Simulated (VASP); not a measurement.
Input of a VASP 6.6.1 run:

The input INCAR:

```
SYSTEM = KH3O2
ALGO = Normal
EDIFF = 1E-8
ENCUT = 520
GGA = CA
ISIF = 2
ISMEAR = -1
LASPH = .TRUE.
LCHARG = .FALSE.
LEFG = .TRUE.
LREAL = Auto
LWAVE = .FALSE.
NBANDS = 66
NELM = 100
PREC = Accurate
SIGMA = 0.02
```

File KPOINTS:

```
k-points
0
G
  4 4 3
  0 0 0
```

POSCAR

```
KH3O2
1.0
    5.7809945045      0.0000000000      0.0000000000
    0.0000000000      5.6918400700      0.0000000000
   -2.6658253077      0.0000000000      7.4103903556
K H O
4 12 8
Direct
    0.6995991500      0.7550947700      0.4233878100
    0.3004008500      0.2550947700      0.0766121900
    0.3004008500      0.2449052300      0.5766121900
    0.6995991500      0.7449052300      0.9233878100
    0.9865465000      0.9754613300      0.2467663400
    0.0134535000      0.4754613300      0.2532336600
    0.0134535000      0.0245386700      0.7532336600
    0.9865465000      0.5245386700      0.7467663400
    0.2292479400      0.7106291300      0.1539156000
    0.7707520600      0.2106291300      0.3460844000
    0.7707520600      0.2893708700      0.8460844000
    0.2292479400      0.7893708700      0.6539156000
    0.2290378400      0.7030915800      0.4585281000
    0.2290378400      0.7969084200      0.9585281000
    0.7709621600      0.2969084200      0.5414719000
    0.7709621600      0.2030915800      0.0414719000
    0.6568839900      0.2438586300      0.9148308800
    0.9445029600      0.1415663500      0.2374014900
    0.9445029600      0.3584336500      0.7374014900
    0.0554970400      0.8584336500      0.7625985100
    0.3431160100      0.7561413700      0.0851691200
    0.6568839900      0.2561413700      0.4148308800
    0.3431160100      0.7438586300      0.5851691200
    0.0554970400      0.6415663500      0.2625985100
```

Potentials or basis: VASP PAW LDA potentials, release 64 (K_sv, H, O).

Command:

```bash
$ cat potpaw_LDA.64/K_sv/POTCAR potpaw_LDA.64/H/POTCAR potpaw_LDA.64/O/POTCAR > POTCAR
$ mpirun -np 1 vasp_std > vasp.out
```

(1) Predict the pressure.

(2) What does it give for the band gap on the k mesh?

(3) Estimate the largest force.

## Answers

(1) -1.1 GPa.

(2) 4.37 eV, indirect (least direct gap 4.40 eV).

(3) 0.943 eV/Å.

Caveat: an odd mesh through Γ misses points on the zone boundary, where band edges often lie.

Time and hardware: the VASP run behind this (24 atoms in its input) took 6.2 min on one MPI rank of Intel Xeon Platinum 8488C (Sapphire Rapids). The host was shared with other jobs.
